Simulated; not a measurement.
CaBr2 with hydrogen replacing Br: a ladder of calculations

Cell of run 1: a supercell of CaBr2 (space group Pnnm) built from a Materials Project structure (computed, not necessarily an observed phase), with all atoms left at the host's positions.

Space group Cm (No. 8); a = 19.1807, b = 8.7315, c = 13.3099 Å, β = 133.94°.

```csv
site,Wyckoff,site symmetry,x,y,z
Ca1,2a,m,0.0000,0.0000,0.0000
Ca2,2a,m,0.0000,0.5000,0.0000
Ca3,2a,m,0.5000,0.0000,0.5000
Ca4,2a,m,0.0000,0.0000,0.5000
Ca5,4b,1,0.7500,0.7500,0.0000
Ca7,4b,1,0.2500,0.7500,0.5000
H,2a,m,0.8363,0.0000,0.9740
Br10,2a,m,0.8363,0.5000,0.9740
Br11,2a,m,0.3363,0.0000,0.4740
Br12,2a,m,0.8363,0.0000,0.4740
Br13,2a,m,0.6637,0.0000,0.0260
Br14,2a,m,0.6637,0.5000,0.0260
Br15,2a,m,0.6637,0.5000,0.5260
Br16,2a,m,0.1637,0.5000,0.5260
Br17,4b,1,0.9137,0.7500,0.3015
Br19,4b,1,0.4137,0.7500,0.8015
Br21,4b,1,0.5863,0.7500,0.6985
Br23,4b,1,0.0863,0.7500,0.1985
```

One atom of each set is listed; the run and its k-mesh use a cell of 24 atoms with edges of 10.54, 10.54, 10.54 Å.

Relaxed positions (PBE, cell held):

Ca1 (0.0193, 0.0000, 0.0041)
Ca2 (0.9976, 0.5000, 0.9985)
Ca3 (0.4969, 0.0000, 0.4926)
Ca4 (0.0041, 0.0000, 0.5060)
Ca5 (0.7585, 0.7758, 0.9985)
Ca7 (0.2489, 0.7495, 0.4973)
H (0.8071, 0.0000, 0.9870)
Br10 (0.8332, 0.5000, 0.9662)
Br11 (0.3309, 0.0000, 0.4638)
Br12 (0.8329, 0.0000, 0.4665)
Br13 (0.6633, 0.0000, 0.0331)
Br14 (0.6769, 0.5000, 0.0296)
Br15 (0.6709, 0.5000, 0.5370)
Br16 (0.1659, 0.5000, 0.5291)
Br17 (0.9195, 0.7562, 0.3025)
Br19 (0.4124, 0.7437, 0.8024)
Br21 (0.5848, 0.7565, 0.6979)
Br23 (0.0764, 0.7561, 0.1948)

All runs are DFT with the program (plane waves and PAW, scalar-relativistic unless spin–orbit coupling is named, Γ-centred meshes, Fermi–Dirac smearing where given) in this cell.

Run 1: PBE, atoms at the host's positions; 420 eV, 3×3×3 k-points, smearing 0.01 eV.
Run 2: PBE, atoms relaxed; 420 eV, 3×3×3 k-points, smearing 0.01 eV.
Run 3: r2SCAN, at the relaxed atoms; 500 eV, 3×3×3 k-points, smearing 0.01 eV.

```
run  Ca5 V_zz (η)     H V_zz (η)  Br10 V_zz (η)  Br13 V_zz (η)  Br14 V_zz (η)
  1   1.00 (0.59)  -0.068 (0.58)  -12.28 (0.51)  -12.48 (0.52)  -12.56 (0.50)
  2  -2.49 (0.33)    0.36 (0.43)  -11.97 (0.02)  -11.09 (0.73)  -11.69 (0.27)
  3             ?              ?              ?              ?              ?
```

V_zz in 10²¹ V/m²; 5 of the 18 sets of like atoms are followed.

(1) Estimate the row of run 3.

## Answers

(1) Ca5: -2.40 (0.36); H: 0.37 (0.42); Br10: -10.96 (0.12); Br13: -10.15 (0.68); Br14: -10.72 (0.18). It lies nearest to run 2, from whose tensors on these sites it differs by 1.10 at most (largest principal value of the difference, on Br14). Taken one at a time, the positions of the atoms (as given or relaxed) move the tensors on these sites by up to 3.52 (largest principal value of the change, on Br10), the functional (r2SCAN with its higher cutoff) by 1.10 (Br14). On some sites the largest principal value moves to another axis from run to run, and the sign of V_zz can flip with it. On Br10 V_xx and V_yy change places between runs (or their axes turn by over 50°), so η hides a larger change.

The defect repeats with the cell of 24 atoms, so it feels its images: sites between two images don't show the values beside a lone defect, and zeros or small values of η there can come from the images' arrangement. Br and Ca carry a gradient in the pure host already, so the values there aren't the defect's effect alone. The relaxation keeps the site symmetry m of the start, so the impurity can move only within its mirror plane; a start off the site could end lower. In run 1 the atoms aren't at the calculated equilibrium (largest force 0.64 eV/Å).

Time and hardware: 3 timed runs behind this (inputs of 24 atoms) needed 97 s to 9 min of wall time each, on one thread of Intel Xeon Platinum 8488C (Sapphire Rapids). Launch command: `dft run input.yaml --threads 1 --pin off --max-ram 3072MiB --backend cpu --events-out ev --progress --plain --runs-dir out`. The machines were shared, so the times are rough. The program was a development build.
